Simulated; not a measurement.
# Sb (P6_3/mmc): further runs

The runs below take Sb through relaxation of cell and atoms, with PBEsol.

Everything below comes from runs of the program. Logs are shortened: lines on timing, memory, paths and dates and some standing lists are left out, and cuts for length are marked.

**1. The crystal as given**

It takes space group P6_3/mmc (No. 194, hexagonal). Conventional cell: a = 3.355 Å, b = 3.355 Å, c = 5.470 Å, α = 90.00°, β = 90.00°, γ = 120.00°. Sb (site symmetry -6m2) is surrounded by 12 Sb at 3.35 Å.

This isn't the form of Sb at room conditions, which is rhombohedral.

**2. Relaxation of cell and atoms, PBEsol, target pressure 20 GPa, at which the enthalpy is minimised**

input.yaml reads:

```yaml
crystal:
  lattice:
    - [3.3545324186, 0.0, 0.0]
    - [-1.6772662093, 2.9051102923, 0.0]
    - [0.0, 0.0, 5.47016065]
  atoms:
    - { symbol: Sb, position: [0.6666666667, 0.3333333333, 0.75] }
    - { symbol: Sb, position: [0.3333333333, 0.6666666667, 0.25] }
kpoints:
  mp_grid: { grid: [9, 9, 5] }
scf:
  occupations: { method: fermi_dirac, width: 0.05 }
hamiltonian:
  xc: pbesol
  pseudopotentials: { kind: all_electron, lapw: { basis_error: 0.001 } }
output:
  forces: true
  stress: true
relax:
  f_tol: 0.01
  max_steps: 60
  cell: { p_target: 20 }
```

Potentials or basis: all-electron LAPW, scalar-relativistic.

Started as:

```console
$ dft run input.yaml --threads 1 --pin off --max-ram 3072MiB --backend cpu --events-out ev --progress --plain --runs-dir out
```

Output:

```text
Warning: RAYON_NUM_THREADS=1 ignored (pool sized by the plan → 1); use --threads N
The last accepted step is kept in <dir> (removed where the run ends without a failure and the disk answers)
LAPW: plane waves up to 6.688 Å⁻¹, error target 1.0e-3 eV per atom; small_component_spin mean_spin; Sb in spheres of 1.625 Å, 23 of its electrons in bands, Dirac shells [] (how accurate: hamiltonian.pseudopotentials.lapw.basis_error, Limitations)
Engine: dft, x86_64-unknown-linux-gnu
Pseudopotentials: kind: all_electron
Pseudopotential: Sb, LAPW, valence charge 23, lapw/all_electron/scalar/gaussian/Sb, Koelling and Harmon's equation, gaussian nucleus
Functional definition: PBEsol
  exchange = pbesol_x
  correlation = pbesol_c
Crystal: 2 atoms, lattice volume = 53.308 Å³
Basis set: ecut = 170.4209831517061 eV, 287 PW (Γ), exchange–correlation at level 2
Bands: 28, of which v1, the nominal top of the filled ones, is band 23 counted from 1 (22 counted from 0)
Symmetry: 24 space group operations
Space group: P63/mmc (ITA 194), of the structure as read, at distance tolerance 3.8e-5 Å
k-points: 36 of 405
Non-local potential: Sb, projectors of the file, none
Initial density: superposition of atomic densities (chi_scale 0.1, normalization cell)
Initial wavefunctions: plane waves of lowest kinetic energy (no species holds an atomic orbital)
Functional: x = pbesol(κ = 0.804, μ = 0.12345679012345678), c = pbesol(β = 0.046)
iter 1 solved again at ethr=2.22e-5 eV; its pass at ethr=1.00e-1 eV (dr2=1.02e-2 eV) is discarded
SCF iter   1: F=—  HF=-352583.199919 eV  |F-HF|=—  |Δ(HF+E_count)|=         —  Δρ=5.30e-3  dr2=1.03e-2  ethr=2.22e-5  ⟨swp⟩=3.4  Hψ=7087  notcnv=0
preconditioner: auto → Kerker (q_TF=auto, 2.662 Å⁻¹)  [metal: Δε(μ)=0.038 eV  Ē_g=9.461 eV  σ=0.050 eV  W_gap=0.19  n_scr=22 (ndim 8)  ℏωp=16.1 eV  f_vac=0.000  D(μ)=1.56/eV (n_scr^D=10)]
SCF iter   2: F=—  HF=-352583.179894 eV  |F-HF|=—  |Δ(HF+E_count)|=   2.00e-2  Δρ=3.09e-3  dr2=4.18e-3  ethr=2.22e-5  ⟨swp⟩=2.0  Hψ=2990  notcnv=0
SCF iter   3: F=—  HF=-352583.177634 eV  |F-HF|=—  |Δ(HF+E_count)|=   2.26e-3  Δρ=1.46e-3  dr2=1.22e-3  ethr=9.09e-6  ⟨swp⟩=2.0  Hψ=2992  notcnv=0
SCF iter   4: F=—  HF=-352583.177521 eV  |F-HF|=—  |Δ(HF+E_count)|=   1.12e-4  Δρ=7.48e-4  dr2=3.85e-4  ethr=2.66e-6  ⟨swp⟩=2.0  Hψ=2990  notcnv=0
iter 5 solved again at ethr=2.90e-8 eV; its pass at ethr=8.37e-7 eV (dr2=1.34e-5 eV) is discarded
SCF iter   5: F=—  HF=-352583.177601 eV  |F-HF|=—  |Δ(HF+E_count)|=   7.99e-5  Δρ=1.43e-4  dr2=1.33e-5  ethr=2.90e-8  ⟨swp⟩=2.0  Hψ=5044  notcnv=0
SCF iter   6: F=—  HF=-352583.177602 eV  |F-HF|=—  |Δ(HF+E_count)|=   6.76e-7  Δρ=4.81e-5  dr2=1.28e-6  ethr=2.89e-8  ⟨swp⟩=2.0  Hψ=2990  notcnv=0
SCF iter   7: F=-352583.177602 eV  HF=-352583.177602 eV  |F-HF|=5.12e-9  |Δ(HF+E_count)|=   1.10e-7  Δρ=1.13e-5  dr2=9.63e-8  ethr=2.77e-9  ⟨swp⟩=2.0  Hψ=2990  notcnv=0
SCF 1 converged in 7 iterations: F = -352583.177602 eV  dr2 = 9.63e-8
relax step   1: F+E_penalty+E_count = -352583.17760190 eV  Δ(F+E_penalty+E_count) = +0.000e0 eV  max|allowed force component| = 7.517e-18 eV/Å  Δτ_max = 0.0000 Å  P = -1.582 GPa  Ω = 53.308 Å³  (7 SCF iters, accepted)
[... 39 lines left out ...]
Crystal: 2 atoms, lattice volume = 43.060 Å³
Basis set: ecut = 196.48871748599973 eV, 287 PW (Γ), exchange–correlation at level 2
iter 1 solved again at ethr=3.99e-10 eV; its pass at ethr=1.00e-1 eV (dr2=1.83e-7 eV) is discarded
SCF iter   1: F=—  HF=-352582.718665 eV  |F-HF|=—  |Δ(HF+E_count)|=         —  Δρ=2.63e-5  dr2=3.91e-7  ethr=3.99e-10  ⟨swp⟩=5.8  Hψ=6268  notcnv=0
preconditioner: auto → Kerker (q_TF=auto, 2.758 Å⁻¹)  [metal: Δε(μ)=0.037 eV  Ē_g=26.242 eV  σ=0.050 eV  W_gap=0.18  n_scr=22 (ndim 8)  ℏωp=31.0 eV  f_vac=0.000  D(μ)=0.99/eV (n_scr^D=2)]
SCF iter   2: F=—  HF=-352582.718665 eV  |F-HF|=—  |Δ(HF+E_count)|=   6.46e-8  Δρ=1.79e-5  dr2=1.84e-7  ethr=3.99e-10  ⟨swp⟩=2.0  Hψ=2988  notcnv=0
iter 3 solved again at ethr=2.85e-11 eV; its pass at ethr=3.99e-10 eV (dr2=1.31e-8 eV) is discarded
SCF iter   3: F=-352582.718665 eV  HF=-352582.718665 eV  |F-HF|=3.73e-9  |Δ(HF+E_count)|=   5.20e-8  Δρ=4.61e-6  dr2=1.31e-8  ethr=2.85e-11  ⟨swp⟩=2.0  Hψ=5042  notcnv=0
SCF 5 converged in 3 iterations: F = -352582.718665 eV  dr2 = 1.31e-8
relax step   5: F+E_penalty+E_count = -352582.71866459 eV  Δ(F+E_penalty+E_count) = +1.004e-2 eV  max|allowed force component| = 5.782e-19 eV/Å  Δτ_max = 0.0000 Å  P = +19.990 GPa  Ω = 43.060 Å³  (3 SCF iters, accepted)
iter 1 solved again at ethr=2.51e-11 eV; its pass at ethr=1.00e-1 eV (dr2=1.16e-8 eV) is discarded
SCF iter   1: F=—  HF=-352582.718662 eV  |F-HF|=—  |Δ(HF+E_count)|=         —  Δρ=4.21e-6  dr2=9.45e-9  ethr=2.51e-11  ⟨swp⟩=8.3  Hψ=8282  notcnv=0  reapply=29
SCF iter   2: F=-352582.718662 eV  HF=-352582.718662 eV  |F-HF|=3.49e-9  |Δ(HF+E_count)|=   2.68e-8  Δρ=2.98e-6  dr2=4.95e-9  ethr=2.05e-11  ⟨swp⟩=2.0  Hψ=2988  notcnv=0
SCF 6 converged in 2 iterations: F = -352582.718662 eV  dr2 = 4.95e-9
relax step   6: F+E_penalty+E_count = -352582.71866178 eV  Δ(F+E_penalty+E_count) = +2.810e-6 eV  max|allowed force component| = 1.156e-18 eV/Å  Δτ_max = 0.0000 Å  P = +19.990 GPa  Ω = 43.060 Å³  stress off target by 1.67e-2 GPa  SCF on the basis re-selected at this cell (its energy is not comparable with the rows above)  (2 SCF iters)
basis re-selected at this cell: Δ(F+E_penalty+E_count) = +2.810e-6 eV, ΔP = +0.000 GPa vs the last step (what re-selecting the basis moved, after the strain that the cell walked since its last selection, with what the two solves' SCF thresholds leave and, on support functions, any second-order correction that the steps lacked; it is no measure of the basis error at this ecutwfc). This SCF's stress stands 1.67e-2 GPa from its target on what of the cell is left free (relax.cell.stress_tol is 5.00e-2 GPa) and its largest allowed force component is 1.16e-18 eV/Å (relax.f_tol is 1.00e-2 eV/Å): within both
SCF converged after 2 iterations
Free energy (F): -352582.718662 eV
Harris-Foulkes:  -352582.718662 eV  (|F-HF|=3.49e-9)
Internal energy: -352582.710732 eV  (E = F + TS)
E sigma→0 (E₀):  -352582.714697 eV
Entropy (-TS):   -0.007929 eV (-3.965 meV/atom)
Fermi energy:    19.148176 eV
--- Per-component energies (eV) ---
  E_band       = -1508.705182
  E_kinetic    = 371567.512833
  E_xc         = -9137.247462
  E_electrostatic = -715012.976103  (all electrons and nuclei)
  E_smearing   = -0.007929  (= −TS)
  E_closure    = 0.000000  (closes the sum)
  E_atoms      = -352574.528891  (free atoms, spherical and without spin; not in F)
  Σ components = -352582.718662   (vs F -352582.718662, Δ=0.00e0)
  Basis errors (estimates in eV, not in F): energy 3.4e-4 per atom: plane waves 3.4e-4 (1.8e-4 summed), levels above the bands 3.2e-57, relativity 4.6e-9, radial functions 2.5e-6, core shells 1.0e-9; eigenvalues (radial functions only) 4.9e-6; not estimated: angular momenta, meshes, grids; target (lapw.basis_error) 1.0e-3; muffin-tin radii Sb 1.514 Å
--- Forces (eV/Å), atoms counted from 1 ---
  atom   1  Sb    -0.00000000     0.00000000     0.00000000
  atom   2  Sb    -0.00000000     0.00000000     0.00000000
  max |Σ_I F_I| component: 4.63e-18 eV/Å
--- Stress (GPa, compression-positive) ---
       19.993135      -0.000000       0.000000
       -0.000000      19.993135       0.000000
        0.000000       0.000000      19.983310
  P = ⅓ Tr σ = 19.9899 GPa (199.899 kbar)
--- Relaxed structure (5 steps of the walk, 5 accepted, 1 SCFs on fresh bases) ---
  F+E_penalty+E_count = -352582.71866178 eV   max|allowed force component| = 1.156e-18 eV/Å   (the final SCF, on the basis selected at the relaxed cell)
  cell:  # Å, volume = 43.0599 Å³
    - [3.130467059953031, 0.0, 0.0]
    - [-1.5652335299765154, 2.711063999629708, 0.0]
    - [0.0, 0.0, 5.073690411244341]
  atoms:
    - { symbol: Sb, position: [0.6666666666666665, 0.3333333333333333, 0.7499999999999998] }
    - { symbol: Sb, position: [0.3333333333333333, 0.6666666666666666, 0.24999999999999997] }
```

Wall time 56 s (1 thread of Intel Xeon at 2.50GHz (Skylake/Cascade Lake), shared host); peak memory 0.33 GiB.

Results:

```
Free energy                                            : -352582.7187 eV
Relaxed volume                                         : 21.53 Å³/atom
Relaxed cell                                           : a = 3.130 Å, b = 3.130 Å, c = 5.074 Å, α = 90.00°, β = 90.00°, γ = 120.00°
Space group after relaxing (to 0.05 Å)                 : P6_3/mmc (No. 194)
Energy change on relaxing (the enthalpy is what falls) : +229.5 meV/atom
Ionic steps                                            : 6
Pressure after relaxing                                : 20.0 GPa
```

The path:
| step | energy change (eV) | largest force (eV/Å) | volume (Å³) |
| --- | --- | --- | --- |
| 1 | 0.0000 | 0.0000 | 53.31 |
| 2 | 0.1799 | 0.0000 | 45.96 |
| 3 | 0.5983 | 0.0000 | 42.04 |
| 4 | 0.4489 | 0.0000 | 43.14 |
| 5 | 0.4589 | 0.0000 | 43.06 |
| 6 | 0.4589 | 0.0000 | 43.06 |

Final structure:
```
Sb
1.0
     3.13047    0.00000    0.00000
    -1.56523    2.71106    0.00000
     0.00000    0.00000    5.07369
Sb
2
Direct
  0.66667 0.33333 0.75000
  0.33333 0.66667 0.25000
```

Caveat: the volume moved by over 15 %.

**3. Relaxation of cell and atoms, PBEsol, target pressure 30 GPa, at which the enthalpy is minimised**

Edit input.yaml of step 2 so:

```diff
@@ -21,2 +21,2 @@
   max_steps: 60
-  cell: { p_target: 20 }
+  cell: { p_target: 30 }
```

Potentials or basis: all-electron LAPW, scalar-relativistic.

Started as:

```console
$ dft run input.yaml --threads 1 --pin off --max-ram 3072MiB --backend cpu --events-out ev --progress --plain --runs-dir out
```

It took 66 s on 1 thread of Intel Xeon at 2.50GHz (Skylake/Cascade Lake), shared host; peak memory 0.33 GiB.

The run converged. Its results:

- Free energy: -352582.3346 eV
- Relaxed volume: 20.29 Å³/atom
- Relaxed cell: a = 3.073 Å, b = 3.073 Å, c = 4.961 Å, α = 90.00°, β = 90.00°, γ = 120.00°
- Space group after relaxing (to 0.05 Å): P6_3/mmc (No. 194)
- Energy change on relaxing (the enthalpy is what falls): +421.5 meV/atom
- Ionic steps: 7
- Pressure after relaxing: 30.0 GPa

The path:
| step | energy change (eV) | largest force (eV/Å) | volume (Å³) |
| --- | --- | --- | --- |
| 1 | 0.0000 | 0.0000 | 53.31 |
| 2 | 0.1817 | 0.0000 | 45.93 |
| 3 | 1.0957 | 0.0000 | 39.36 |
| 4 | 0.8007 | 0.0000 | 40.80 |
| 5 | 0.8410 | 0.0000 | 40.58 |
| 6 | 0.8430 | 0.0000 | 40.57 |
| 7 | 0.8430 | 0.0000 | 40.57 |

Final structure:
```cif
data_structure
_symmetry_space_group_name_H-M 'P 1'
_symmetry_Int_Tables_number 1
_cell_length_a 3.0729
_cell_length_b 3.0729
_cell_length_c 4.9613
_cell_angle_alpha 90.000
_cell_angle_beta 90.000
_cell_angle_gamma 120.000
_cell_volume 40.57
loop_
_atom_site_label
_atom_site_type_symbol
_atom_site_fract_x
_atom_site_fract_y
_atom_site_fract_z
_atom_site_occupancy
Sb1 Sb 0.66667 0.33333 0.75000 1
Sb2 Sb 0.33333 0.66667 0.25000 1
```

Caveat: the volume moved by over 15 %.
